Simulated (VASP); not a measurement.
# SnS (Cmcm) in VASP: settings compared, part 2 of 2

VASP 6.6.1. Earlier steps stand in the parts before.

## 3. Relaxation of cell and atoms, LDA

Input file INCAR:

```
ALGO = Normal
EDIFF = 1E-7
EDIFFG = -0.005
ENCUT = 600
IBRION = 2
ISIF = 3
ISMEAR = 0
LASPH = T
LCHARG = F
LREAL = F
LWAVE = F
NELM = 60
NSW = 90
PREC = Accurate
SIGMA = 0.02
```

Input file KPOINTS:

```
k-points
0
Gamma
  10 10 8
```

Input file POSCAR:

```
SnS
1.0
    2.0740000000     -5.7400000000      0.0000000000
    2.0740000000      5.7400000000      0.0000000000
    0.0000000000      0.0000000000      4.1770000000
Sn S
2 2
Direct
    0.8800000000      0.1200000000      0.2500000000
    0.1200000000      0.8800000000      0.7500000000
    0.6510000000      0.3490000000      0.2500000000
    0.3490000000      0.6510000000      0.7500000000
```

Potentials or basis: VASP PAW LDA potentials, release 64 (Sn_d, S).

Run with:

```console
$ cat potpaw_LDA.64/Sn_d/POTCAR potpaw_LDA.64/S/POTCAR > POTCAR
$ mpirun -np 1 vasp_std > vasp.out
```

It took 39 min on 1 thread of Intel Xeon 6975P-C (Granite Rapids), shared host; peak memory 0.51 GiB.

Results (log left out):

- Free energy: -20.2140 eV
- Relaxed volume: 22.38 Å³/atom
- Relaxed cell: a = 5.933 Å, b = 5.933 Å, c = 4.002 Å, α = 90.00°, β = 90.00°, γ = 140.55°
- Space group after relaxing (to 0.05 Å): Cmcm (No. 63)
- Energy gained by relaxing: 51.1 meV/atom
- Ionic steps: 17
- Pressure after relaxing: 0.0 GPa
- Band gap on the k mesh: none (metal or under the smearing width)

Forces in eV/Å, atoms in the order of the input:
```
Sn   0.000  0.001  0.000
Sn   0.000 -0.001  0.000
S    0.000  0.002  0.000
S    0.000 -0.002  0.000
```

Step by step:
| step | energy change (eV) | largest force (eV/Å) | pressure (GPa) | volume (Å³) |
| --- | --- | --- | --- | --- |
| 1 | 0.0000 | 0.5549 | -5.71 | 99.45 |
| 2 | -0.1611 | 0.4821 | 2.83 | 87.22 |
| 3 | -0.1905 | 0.2727 | 0.00 | 90.39 |
| 4 | -0.2010 | 0.0654 | 0.03 | 89.86 |
| 5 | -0.2010 | 0.0675 | 0.02 | 89.87 |
| 6 | -0.2017 | 0.0588 | -0.03 | 89.90 |
| 7 | -0.2030 | 0.0373 | -0.20 | 89.97 |
| 8 | -0.2024 | 0.0746 | -0.54 | 90.12 |
| 9 | -0.2033 | 0.0507 | -0.33 | 90.03 |
| 10 | -0.2036 | 0.0386 | -0.23 | 89.88 |
| 11 | -0.2040 | 0.0252 | 0.03 | 89.49 |
| 12 | -0.2042 | 0.0190 | 0.05 | 89.48 |
| 13 | -0.2043 | 0.0120 | 0.06 | 89.45 |
| 14 | -0.2044 | 0.0127 | 0.05 | 89.44 |
| 15 | -0.2044 | 0.0098 | 0.01 | 89.51 |
| 16 | -0.2045 | 0.0072 | -0.02 | 89.56 |
| 17 | -0.2045 | 0.0020 | 0.01 | 89.53 |

Final structure:
```
CELL_PARAMETERS angstrom
2.00259 -5.58531 0.00000
2.00259 5.58531 0.00000
0.00000 0.00000 4.00242
ATOMIC_POSITIONS crystal
Sn 0.87780 0.12220 0.25000
Sn 0.12220 0.87780 0.75000
S 0.64723 0.35277 0.25000
S 0.35277 0.64723 0.75000
```

Levels at points of the mesh, in eV from the Fermi level:
| k point | band 18 | band 19 | band 20 | band 21 | band 22 | band 23 |
| --- | --- | --- | --- | --- | --- | --- |
| (0.00, 0.00, 0.00) | -3.07 | -2.45 | -1.00 | 3.08 | 3.80 | 3.93 |
| (0.50, 0.00, 0.00) | -2.39 | -1.12 | -0.25 | 0.95 | 1.01 | 1.19 |
| (0.50, 0.50, 0.00) | -2.49 | -2.36 | -1.01 | -0.12 | 3.22 | 3.40 |
| (0.00, 0.00, 0.50) | -2.48 | -0.56 | -0.56 | 0.65 | 0.65 | 1.44 |
| (0.50, 0.00, 0.50) | -4.74 | -2.32 | -2.32 | 2.17 | 2.17 | 4.61 |
| (0.50, 0.50, 0.50) | -2.36 | -1.43 | -1.43 | 1.77 | 1.77 | 2.06 |

LDA usually gives volumes a few per cent too small. Zero-point motion and thermal expansion aren't in these numbers.

## 4. Relaxation of cell and atoms, PBE

INCAR, as its differences from that of step 3:

```diff
@@ -4,2 +4,3 @@
 ENCUT = 600
+GGA = PE
 IBRION = 2
```

KPOINTS is that of step 3.

POSCAR is that of step 3.

Potentials or basis: VASP PAW PBE potentials, release 64 (Sn_d, S).

Run with:

```console
$ cat potpaw_PBE.64/Sn_d/POTCAR potpaw_PBE.64/S/POTCAR > POTCAR
$ mpirun -np 1 vasp_std > vasp.out
```

It took 40 min on 1 thread of Intel Xeon 6975P-C (Granite Rapids), shared host; peak memory 0.61 GiB.

Results (log left out):

```
Free energy                            : -17.6658 eV
Relaxed volume                         : 25.04 Å³/atom
Relaxed cell                           : a = 6.248 Å, b = 6.248 Å, c = 4.121 Å, α = 90.00°, β = 90.00°, γ = 141.50°
Space group after relaxing (to 0.05 Å) : Cmcm (No. 63)
Energy gained by relaxing              : 12.2 meV/atom
Ionic steps                            : 15
Pressure after relaxing                : 0.0 GPa
Band gap on the k mesh                 : 0.39 eV, indirect (least direct gap 0.99 eV)
```

Forces in eV/Å, atoms in the order of the input:
```
Sn   0.000  0.001  0.000
Sn   0.000 -0.001  0.000
S    0.000 -0.002  0.000
S    0.000  0.002  0.000
```

The path:
```tsv
step	energy change (eV)	largest force (eV/Å)	pressure (GPa)	volume (Å³)
1	0.0000	0.4248	-1.39	99.45
2	-0.0253	0.1514	0.68	96.38
3	-0.0253	0.1604	0.61	96.47
4	-0.0343	0.1668	0.42	97.05
5	-0.0380	0.1752	0.25	97.73
6	-0.0454	0.1048	0.04	98.85
7	-0.0481	0.0243	-0.14	100.09
8	-0.0481	0.0279	-0.13	100.05
9	-0.0485	0.0148	0.10	99.85
10	-0.0485	0.0120	0.08	99.87
11	-0.0486	0.0164	0.01	100.06
12	-0.0486	0.0077	0.03	100.00
13	-0.0486	0.0073	-0.01	100.10
14	-0.0486	0.0073	-0.02	100.13
15	-0.0486	0.0024	-0.01	100.14
```

Final structure:
```cif
data_structure
_symmetry_space_group_name_H-M 'P 1'
_symmetry_Int_Tables_number 1
_cell_length_a 6.2482
_cell_length_b 6.2482
_cell_length_c 4.1207
_cell_angle_alpha 90.000
_cell_angle_beta 90.000
_cell_angle_gamma 141.501
_cell_volume 100.14
loop_
_atom_site_label
_atom_site_type_symbol
_atom_site_fract_x
_atom_site_fract_y
_atom_site_fract_z
_atom_site_occupancy
Sn1 Sn 0.87167 0.12833 0.25000 1
Sn2 Sn 0.12833 0.87167 0.75000 1
S1 S 0.65132 0.34868 0.25000 1
S2 S 0.34868 0.65132 0.75000 1
```

Levels at points of the mesh, in eV from the valence-band top:
| k point | band 17 | band 18 | band 19 | band 20 | band 21 | band 22 | band 23 | band 24 |
| --- | --- | --- | --- | --- | --- | --- | --- | --- |
| (0.00, 0.00, 0.00) | -3.39 | -2.40 | -2.03 | -0.67 | 3.62 | 4.06 | 4.10 | 4.87 |
| (0.50, 0.00, 0.00) | -2.16 | -2.01 | -0.87 | -0.20 | 1.37 | 1.41 | 1.61 | 2.54 |
| (0.50, 0.50, 0.00) | -2.43 | -2.40 | -2.05 | -0.70 | 0.39 | 3.70 | 3.73 | 4.54 |
| (0.00, 0.00, 0.50) | -2.06 | -2.06 | -0.44 | -0.44 | 1.09 | 1.09 | 1.93 | 1.93 |
| (0.50, 0.00, 0.50) | -3.87 | -3.87 | -2.00 | -2.00 | 2.67 | 2.67 | 4.53 | 4.53 |
| (0.50, 0.50, 0.50) | -2.09 | -2.09 | -1.01 | -1.01 | 1.73 | 1.73 | 2.34 | 2.34 |

Caveat: spin-orbit coupling is left out, which moves the levels of the heavy elements. A k mesh can miss the band edges.

## 5. Relaxation of cell and atoms, PBE+D3(BJ)

INCAR, as its differences from that of step 4:

```diff
@@ -8,2 +8,3 @@
 ISMEAR = 0
+IVDW = 12
 LASPH = T
```

KPOINTS is that of step 4.

POSCAR is that of step 4.

Run with:

```console
$ cat potpaw_PBE.64/Sn_d/POTCAR potpaw_PBE.64/S/POTCAR > POTCAR
$ mpirun -np 1 vasp_std > vasp.out
```

Run time: 37 min. Hardware: 1 thread of Intel Xeon 6975P-C (Granite Rapids), shared host; peak memory 0.58 GiB.

It converged, with:

| Property | Result |
| --- | --- |
| Free energy | -19.0318 eV |
| Relaxed volume | 23.35 Å³/atom |
| Relaxed cell | a = 6.021 Å, b = 6.021 Å, c = 4.062 Å, α = 90.00°, β = 90.00°, γ = 140.64° |
| Space group after relaxing (to 0.05 Å) | Cmcm (No. 63) |
| Energy gained by relaxing | 22.2 meV/atom |
| Ionic steps | 16 |
| Pressure after relaxing | 0.0 GPa |
| Largest force after relaxing | 0.005 eV/Å |
| Band gap on the k mesh | 0.17 eV, indirect (least direct gap 1.02 eV) |
| Dispersion energy per atom | -0.353 eV |

Forces in eV/Å, atoms in the order of the input:
```
Sn   0.000 -0.005  0.000
Sn   0.000  0.005  0.000
S    0.000  0.004  0.000
S    0.000 -0.004  0.000
```

The path:
| step | energy change (eV) | largest force (eV/Å) | pressure (GPa) | volume (Å³) |
| --- | --- | --- | --- | --- |
| 1 | 0.0000 | 0.4215 | -3.55 | 99.45 |
| 2 | -0.0730 | 0.2791 | 1.39 | 91.74 |
| 3 | -0.0803 | 0.1982 | 0.12 | 93.42 |
| 4 | -0.0857 | 0.0570 | 0.08 | 93.23 |
| 5 | -0.0857 | 0.0587 | 0.08 | 93.23 |
| 6 | -0.0864 | 0.0554 | 0.00 | 93.37 |
| 7 | -0.0877 | 0.0466 | -0.22 | 93.79 |
| 8 | -0.0878 | 0.0427 | -0.33 | 93.99 |
| 9 | -0.0883 | 0.0216 | -0.22 | 93.86 |
| 10 | -0.0886 | 0.0268 | -0.06 | 93.68 |
| 11 | -0.0886 | 0.0301 | -0.02 | 93.62 |
| 12 | -0.0887 | 0.0237 | -0.01 | 93.59 |
| 13 | -0.0888 | 0.0082 | 0.01 | 93.49 |
| 14 | -0.0888 | 0.0056 | 0.00 | 93.49 |
| 15 | -0.0889 | 0.0011 | -0.04 | 93.48 |
| 16 | -0.0889 | 0.0046 | 0.02 | 93.38 |

Final structure:
```
Sn S
1.0
     2.02748   -5.66889    0.00000
     2.02748    5.66889    0.00000
     0.00000    0.00000    4.06234
Sn S
2 2
Direct
  0.87680 0.12320 0.25000
  0.12320 0.87680 0.75000
  0.64771 0.35229 0.25000
  0.35229 0.64771 0.75000
```

Levels at points of the mesh, in eV from the valence-band top:
```
           k point  band 18  band 19  band 20  band 21  band 22  band 23
(0.00, 0.00, 0.00)    -2.81    -2.28    -0.90     3.36     3.92     4.01
(0.50, 0.00, 0.00)    -2.24    -0.99    -0.21     1.17     1.24     1.30
(0.50, 0.50, 0.00)    -2.29    -2.27    -0.90     0.17     3.50     3.51
(0.00, 0.00, 0.50)    -2.31    -0.50    -0.50     0.88     0.88     1.69
(0.50, 0.00, 0.50)    -4.38    -2.16    -2.16     2.38     2.38     4.63
(0.50, 0.50, 0.50)    -2.21    -1.25    -1.25     1.79     1.79     2.25
```

Caveat: spin-orbit coupling is left out, which moves the levels of the heavy elements.

## 6. Summary

```tsv
level	potentials or basis	gap on the mesh (eV)	pressure (GPa)	relaxed volume (Å³/atom)
PBEsol	VASP PAW PBE potentials, release 64 (Sn_d, S)	0.03	0.0	23.07
LDA	VASP PAW LDA potentials, release 64 (Sn_d, S)	none	0.0	22.38
PBE	VASP PAW PBE potentials, release 64 (Sn_d, S)	0.39	0.0	25.04
PBE+D3(BJ)	VASP PAW PBE potentials, release 64 (Sn_d, S)	0.17	0.0	23.35
```

Alike in all rows: task relaxation of cell and atoms; no spin polarisation; cell relaxed; k mesh 10 × 10 × 8; cutoff (eV) 600; smearing gaussian 0.02 eV.

Caveats: spin-orbit coupling is left out, which moves the levels of the heavy elements (some runs); the PAW data sets were made with another functional, which shifts forces and pressure a little (some runs).

Absolute energies hang on the potentials; compare differences alone.
